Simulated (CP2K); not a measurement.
# NbRh (P4/mmm) in CP2K: a series of runs

Runs on NbRh. Level: PBE. Tasks: single point.

Program: CP2K 2026.2. These are calculated values, not measurements. Logs are shortened: lines on timing, memory, paths and dates and some standing lists are left out, and cuts for length are marked.

## 1. The crystal as given

Symmetry: P4/mmm, No. 123, tetragonal system. Conventional cell: a = 2.842 Å, b = 2.842 Å, c = 3.809 Å, α = 90.00°, β = 90.00°, γ = 90.00°. Around Rh (site symmetry 4/mmm) lie 8 Nb at 2.77 Å and 4 Rh at 2.84 Å. Nb (site symmetry 4/mmm) is surrounded by 8 Rh at 2.77 Å and 4 Nb at 2.84 Å.

## 2. Single point, PBE

The input, nbrh_scf.inp:

```
&GLOBAL
  PROJECT nbrh_scf
  RUN_TYPE ENERGY_FORCE
  PRINT_LEVEL LOW
&END GLOBAL
&FORCE_EVAL
  METHOD QS
  STRESS_TENSOR ANALYTICAL
  &DFT
    BASIS_SET_FILE_NAME BASIS_ccGRB_UZH
    POTENTIAL_FILE_NAME POTENTIAL_UZH
    &MGRID
      CUTOFF 500
      REL_CUTOFF 60
      NGRIDS 5
    &END MGRID
    &QS
      METHOD GPW
      EPS_DEFAULT 1.0E-9
    &END QS
    &KPOINTS
      SCHEME MONKHORST-PACK 9 9 7
      GAMMA_CENTERED T
      SYMMETRY T
      SYMMETRY_BACKEND SPGLIB
    &END KPOINTS
    &SCF
      SCF_GUESS ATOMIC
      EPS_SCF 1.0E-6
      MAX_SCF 100
      ADDED_MOS 16
      CHOLESKY OFF
      EPS_EIGVAL 1.0E-7
      &DIAGONALIZATION ON
        ALGORITHM STANDARD
      &END DIAGONALIZATION
      &MIXING ON
        METHOD BROYDEN_MIXING
        ALPHA 0.4
        BETA 1.5
        NBUFFER 8
      &END MIXING
      &SMEAR ON
        METHOD FERMI_DIRAC
        ELECTRONIC_TEMPERATURE [K] 580.226
      &END SMEAR
    &END SCF
    &XC
      &XC_FUNCTIONAL PBE
      &END XC_FUNCTIONAL
    &END XC
    &PRINT
      &KPOINTS ON
      &END KPOINTS
      &MULLIKEN ON
      &END MULLIKEN
      &MO ON
        ENERGIES T
        OCCUPATION_NUMBERS T
        &EACH
          QS_SCF 0
        &END EACH
        ADD_LAST NUMERIC
      &END MO
      &LOWDIN ON
      &END LOWDIN
      &HIRSHFELD ON
        SHAPE_FUNCTION DENSITY
      &END HIRSHFELD
    &END PRINT
  &END DFT
  &SUBSYS
    &CELL
      A 2.8420000000 0.0000000000 0.0000000000
      B 0.0000000000 2.8420000000 0.0000000000
      C 0.0000000000 0.0000000000 3.8090000000
      PERIODIC XYZ
    &END CELL
    &COORD
      SCALED
      Rh  0.5000000000 0.5000000000 0.5000000000
      Nb  0.0000000000 0.0000000000 0.0000000000
    &END COORD
    &KIND Rh
      BASIS_SET ccGRB-D-q17
      POTENTIAL GTH-PBE-q17
    &END KIND
    &KIND Nb
      BASIS_SET ccGRB-D-q13
      POTENTIAL GTH-PBE-q13
    &END KIND
    &PRINT
      &ATOMIC_COORDINATES ON
      &END ATOMIC_COORDINATES
      &CELL ON
      &END CELL
      &SYMMETRY ON
      &END SYMMETRY
    &END PRINT
  &END SUBSYS
  &PRINT
    &FORCES ON
    &END FORCES
    &STRESS_TENSOR ON
    &END STRESS_TENSOR
  &END PRINT
&END FORCE_EVAL
```

Potentials or basis: POTENTIAL_UZH Rh GTH-PBE-q17, Nb GTH-PBE-q13; ccGRB-D basis.

Started as:

```sh
> OMP_NUM_THREADS=1 cp2k.psmp -i nbrh_scf.inp -o nbrh_scf.out
```

nbrh_scf.out:

```text

 CP2K| version string:                                       CP2K version 2026.2
 CP2K| Input file name                                              nbrh_scf.inp

 GLOBAL| Force Environment number                                              1
 GLOBAL| Basis set file name                                     BASIS_ccGRB_UZH
 GLOBAL| Potential file name                                       POTENTIAL_UZH
 GLOBAL| MM Potential file name                                     MM_POTENTIAL
 GLOBAL| Coordinate file name                                      __STD_INPUT__
 GLOBAL| Method name                                                        CP2K
 GLOBAL| Project name                                                   nbrh_scf
 GLOBAL| Run type                                                   ENERGY_FORCE
 GLOBAL| FFT library                                                       FFTW3
[... 6 lines left out ...]
 GLOBAL| Total number of message passing processes                             1
 GLOBAL| Number of threads for this process                                    1
 GLOBAL| CPU model name                                 Intel(R) Xeon(R) 6975P-C

 CELL| Volume [angstrom^3]:                                            30.765156
 CELL| Vector a [angstrom]:       2.842     0.000     0.000   |a| =     2.842000
 CELL| Vector b [angstrom]:       0.000     2.842     0.000   |b| =     2.842000
 CELL| Vector c [angstrom]:       0.000     0.000     3.809   |c| =     3.809000
 CELL| Angle (b,c), alpha [degree]:                                    90.000000
 CELL| Angle (a,c), beta  [degree]:                                    90.000000
 CELL| Angle (a,b), gamma [degree]:                                    90.000000
 CELL| Numerically orthorhombic:                                             YES
 CELL| Periodicity                                                           XYZ

 CELL_REF| Volume [angstrom^3]:                                        30.765156
 CELL_REF| Vector a [angstrom     2.842     0.000     0.000   |a| =     2.842000
 CELL_REF| Vector b [angstrom     0.000     2.842     0.000   |b| =     2.842000
 CELL_REF| Vector c [angstrom     0.000     0.000     3.809   |c| =     3.809000
 CELL_REF| Angle (b,c), alpha [degree]:                                90.000000
 CELL_REF| Angle (a,c), beta  [degree]:                                90.000000
 CELL_REF| Angle (a,b), gamma [degree]:                                90.000000
 CELL_REF| Numerically orthorhombic:                                         YES
 CELL_REF| Periodicity                                                       XYZ

[... 8 lines left out ...]
 TOTAL NUMBERS AND MAXIMUM NUMBERS

  Total number of            - Atomic kinds:                                   2
                             - Atoms:                                          2
                             - Shell sets:                                     4
                             - Shells:                                        16
                             - Primitive Cartesian functions:                 15
                             - Cartesian basis functions:                     62
                             - Spherical basis functions:                     52

  Maximum angular momentum of- Orbital basis functions:                        3
                             - Local part of the GTH pseudopotential:          2
                             - Non-local part of the GTH pseudopotential:      4

 MODULE QUICKSTEP: ATOMIC COORDINATES IN ANGSTROM

   Atom Kind Element         X             Y             Z       Z(eff)     Mass
      1    1 Rh   45      1.421000      1.421000      1.904500  17.0000 102.9055
      2    2 Nb   41      0.000000      0.000000      0.000000  13.0000  92.9064

 Crystal Symmetry Information
       International Symbol:                                              P4/mmm
       Point Group Symbol:                                                 4/mmm
       Schoenflies Symbol:                                                 D4h^1
       Number of Symmetry Operations:                                         16

 SCF PARAMETERS         Density guess:                                    ATOMIC
                        --------------------------------------------------------
                        max_scf:                                             100
[... 7 lines left out ...]
                        --------------------------------------------------------
                        level_shift [a.u.]:                             0.000000
                        added MOs                                        16    0
                        --------------------------------------------------------
                        Mixing method:                            BROYDEN_MIXING
                                                charge density mixing in g-space
                        --------------------------------------------------------
                        Smear method:                                FERMI_DIRAC
[... 18 lines left out ...]
 BRILLOUIN| Number           Weight            X              Y              Z
 BRILLOUIN|     1           0.01411       -0.44444       -0.44444       -0.42857
 BRILLOUIN|     2           0.01411       -0.44444       -0.44444       -0.28571
 BRILLOUIN|     3           0.01411       -0.44444       -0.44444       -0.14286
 BRILLOUIN|     4           0.00705       -0.44444       -0.44444        0.00000
 BRILLOUIN|     5           0.02822       -0.44444       -0.33333       -0.42857
 BRILLOUIN|     6           0.02822       -0.44444       -0.33333       -0.28571
[... 32 lines left out ...]
 BRILLOUIN|    39           0.01411       -0.22222       -0.22222       -0.14286
 BRILLOUIN|    40           0.00705       -0.22222       -0.22222        0.00000
 [... further k-points ...]
 *******************************************************************************

 Extrapolation method: initial_guess

 Number of electrons:                                                         30
 Number of occupied orbitals:                                                 15
 Number of molecular orbitals:                                                31

 Number of orbital functions:                                                 52
 Number of independent orbital functions:                                     52

 SCF WAVEFUNCTION OPTIMIZATION

  Step     Update method      Time    Convergence         Total energy    Change
  ------------------------------------------------------------------------------
     1 NoMix/Diag. 0.40E+00    2.1     0.83279182      -166.8995724326 -1.67E+02
     2 Broy./Diag. 0.40E+00    1.5     0.07654802      -167.7469519080 -8.47E-01
     3 Broy./Diag. 0.40E+00    1.6     0.14765881      -166.8702462777  8.77E-01
     4 Broy./Diag. 0.40E+00    1.5     0.00239526      -166.1567828839  7.13E-01
     5 Broy./Diag. 0.40E+00    1.5     0.00365853      -166.1556017830  1.18E-03
     6 Broy./Diag. 0.40E+00    1.5     0.00102881      -166.1624607405 -6.86E-03
     7 Broy./Diag. 0.40E+00    1.5     0.00043617      -166.1657769151 -3.32E-03
     8 Broy./Diag. 0.40E+00    1.5     0.00006587      -166.1662198843 -4.43E-04
     9 Broy./Diag. 0.40E+00    1.5     0.00010681      -166.1659547903  2.65E-04
    10 Broy./Diag. 0.40E+00    1.5     0.00001390      -166.1658520151  1.03E-04
    11 Broy./Diag. 0.40E+00    1.5     0.00000666      -166.1658366876  1.53E-05
    12 Broy./Diag. 0.40E+00    1.5     0.00000164      -166.1658407354 -4.05E-06
    13 Broy./Diag. 0.40E+00    1.5     0.00000028      -166.1658409964 -2.61E-07

  *** SCF run converged in    13 steps ***

  Electronic density on regular grids:        -29.9999999963        0.0000000037
  Core density on regular grids:               29.9999999852       -0.0000000148
  Total charge density on r-space grids:       -0.0000000111
  Total charge density g-space grids:          -0.0000000111

  Overlap energy of the core charge distribution:               0.00000000000002
  Self energy of the core charge distribution:               -300.55375491420864
  Core Hamiltonian energy:                                     69.84546431621251
  Hartree energy:                                              82.74824433316628
  Exchange-correlation energy:                                -18.20534975279167
  Electronic entropic energy:                                  -0.00044497877410
  Fermi energy:                                                 0.61046551533002

  Total energy:                                              -166.16584099635764
  Total energy (extrapolated to T->0):                       -166.16561850697059

 MO| EIGENVALUES AND OCCUPATION NUMBERS FOR K POINT 1
 MO|
 MO|  Index      Eigenvalue [a.u.]        Eigenvalue [eV]             Occupation
 MO|      1              -2.276112             -61.936158               2.000000
 MO|      2              -1.396181             -37.992020               2.000000
 MO|      3              -1.098368             -29.888124               2.000000
 MO|      4              -1.098341             -29.887369               2.000000
 MO|      5              -1.096657             -29.841548               2.000000
 MO|      6              -0.539233             -14.673264               2.000000
[... 504 lines left out ...]
 MO|     30               1.822868              49.602772               0.000000
 MO|     31               1.877507              51.089563               0.000000
 MO| Sum:                                                              31.962924
 MO| E(Fermi):            0.610466 a.u.         16.611611 eV

 [... the levels of further k-points ...]

 !-----------------------------------------------------------------------------!
                     Mulliken Population Analysis

 #  Atom  Element  Kind  Atomic population                           Net charge
       1     Rh       1         17.207346                             -0.207346
       2     Nb       2         12.792654                              0.207346
 # Total charge                             30.000000                  0.000000

 !-----------------------------------------------------------------------------!

 !-----------------------------------------------------------------------------!
                           Hirshfeld Charges

  #Atom  Element  Kind  Ref Charge     Population                    Net charge
      1       Rh     1      17.000         17.080                        -0.080
      2       Nb     2      13.000         12.920                         0.080

  Total Charge                                                            0.000
 !-----------------------------------------------------------------------------!

 LOWDIN POPULATION ANALYSIS

 #  Atom  Element  Kind  Atomic population                           Net charge
       1     Rh       1         17.307920                             -0.307920
       2     Nb       2         12.692080                              0.307920
 # Total charge                             30.000000                  0.000000

 ENERGY| Total FORCE_EVAL ( QS ) energy [hartree]           -166.165841464925506

 FORCES| Atomic forces [hartree/bohr]
 FORCES|   Atom     x               y               z               |f|
 FORCES|      1 -3.54889506E-09 -3.54920693E-09  6.73800936E-10   5.06414195E-09
 FORCES|      2  2.52347941E-09  2.52380164E-09  1.38903664E-09   3.82974488E-09
 FORCES| Sum    -1.02541565E-09 -1.02540529E-09  2.06283757E-09
 FORCES| Total atomic force                                       2.52155351E-09

 STRESS| Analytical stress tensor [bar]
 STRESS|                        x                   y                   z
 STRESS|      x        8.62508487729E+04   1.25909092406E-03  -2.47144597024E-03
 STRESS|      y        1.25909092406E-03   8.62508487729E+04  -2.47078944550E-03
 STRESS|      z       -2.47144597024E-03  -2.47078944550E-03   1.33271910280E+05
 STRESS| 1/3 Trace                                             1.01924535942E+05
 STRESS| Determinant                                           9.91437582944E+14

 STRESS| Eigenvectors and eigenvalues of the analytical stress tensor [bar]
 STRESS|                        1                   2                   3
 STRESS| Eigenvalues   8.62508475138E+04   8.62508500320E+04   1.33271910280E+05
 STRESS|      x           0.707112436445      0.707101125883     -0.000000052560
 STRESS|      y          -0.707101125883      0.707112436445     -0.000000052546
 STRESS|      z           0.000000000010      0.000000074322      1.000000000000
```

It took 25 s on 1 thread of Intel Xeon 6975P-C (Granite Rapids), shared host; peak memory 0.32 GiB.

What came out:

* Free energy: -4521.6025 eV
* Pressure: 10.2 GPa
* Band gap on the k mesh: none (metal or under the smearing width)
* Mulliken charges: Rh -0.21; Nb +0.21 e
* Hirshfeld charges: Rh -0.08; Nb +0.08 e

Levels at points of the mesh, in eV from the Fermi level:
| k point | band 13 | band 14 | band 15 | band 16 | band 17 | band 18 |
| --- | --- | --- | --- | --- | --- | --- |
| (0.00, 0.00, 0.00) | -2.31 | -0.98 | -0.71 | 1.20 | 4.20 | 4.20 |

Caveat: Mulliken charges move with the basis; the basis of atomic orbitals isn't converged, which shifts pressures, moduli and gaps.

## 3. Single point, PBE

Edit nbrh_scf.inp of step 2 so:

```diff
@@ -9,4 +9,4 @@
   &DFT
-    BASIS_SET_FILE_NAME BASIS_ccGRB_UZH
-    POTENTIAL_FILE_NAME POTENTIAL_UZH
+    BASIS_SET_FILE_NAME BASIS_MOLOPT_UCL
+    POTENTIAL_FILE_NAME GTH_POTENTIALS
     &MGRID
@@ -84,7 +84,7 @@
     &KIND Rh
-      BASIS_SET ccGRB-D-q17
-      POTENTIAL GTH-PBE-q17
+      BASIS_SET TZVP-MOLOPT-SR-GTH-q9
+      POTENTIAL GTH-PBE-q9
     &END KIND
     &KIND Nb
-      BASIS_SET ccGRB-D-q13
+      BASIS_SET TZVP-MOLOPT-SR-GTH-q13
       POTENTIAL GTH-PBE-q13
```

Potentials or basis: GTH_POTENTIALS Rh GTH-PBE-q9, Nb GTH-PBE-q13; TZVP-MOLOPT-SR-GTH basis.

Started as:

```sh
> OMP_NUM_THREADS=1 cp2k.psmp -i nbrh_scf.inp -o nbrh_scf.out
```

It took 76 s on 1 thread of Intel Xeon 6975P-C (Granite Rapids), shared host; peak memory 0.48 GiB.

The run converged. Its results:

```
Free energy            : -2151.9856 eV
Pressure               : 8.8 GPa
Band gap on the k mesh : none (metal or under the smearing width)
Mulliken charges       : Rh -0.48; Nb +0.48 e
Hirshfeld charges      : Rh -0.11; Nb +0.11 e
```

Stress tensor (GPa, compression positive):
```
 7.54  0.00  0.00
 0.00  7.54  0.00
 0.00  0.00 11.36
```

Levels at points of the mesh, in eV from the Fermi level:
| k point | band 9 | band 10 | band 11 | band 12 | band 13 | band 14 |
| --- | --- | --- | --- | --- | --- | --- |
| (0.00, 0.00, 0.00) | -2.31 | -0.93 | -0.82 | 1.24 | 4.19 | 4.19 |

Caveat: Mulliken charges move with the basis; the basis of atomic orbitals isn't converged, which shifts pressures, moduli and gaps.

(Part 1 of 2 ends here.)
